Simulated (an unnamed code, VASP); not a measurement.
**Two plane-wave programs on AlP**

```
Al P
1.0
     3.80553    0.00000    0.00000
    -1.90277    3.29569    0.00000
     0.00000    0.00000    6.53169
Al P
2 2
Direct
  0.33333 0.66667 0.00007
  0.66667 0.33333 0.50007
  0.33333 0.66667 0.37493
  0.66667 0.33333 0.87493
```

Change from the starting cell: strain -0.015 along x and y, +0.030 along z, atoms carried along.

Alike in both runs: task single point; functional LDA; k mesh 9 × 9 × 4; occupations gaussian, width 0.05 eV; no spin polarisation.

|  | VASP | unnamed code |
| --- | --- | --- |
| version | VASP 6.6.1 | unnamed code |
| potentials or method | VASP PAW LDA potentials, release 64 (Al, P) | scalar-relativistic, plane waves, PAW |
| plane-wave cutoff (eV) | 520 | 420 |
| valence electrons in the cell | 16 | 16 |

|  | VASP | unnamed code | unnamed code less VASP |
| --- | --- | --- | --- |
| gap on the k mesh at the Fermi level (eV) | 1.97 | 1.97 | +0.003 |
| least direct gap on the mesh (eV) | 2.63 | 2.63 | -0.005 |
| pressure (GPa) | -1.5 | -1.6 | -0.05 |
| largest component of the traceless stress (GPa) | 4.93 | 4.89 | -0.033 |
| rms of the force components (eV/Å) | 0.195 | 0.193 | -0.0017 |

Atom by atom the forces differ by 0.002 eV/Å (rms over components).

Caveats: an odd mesh through Γ misses points on the zone boundary, where band edges often lie.
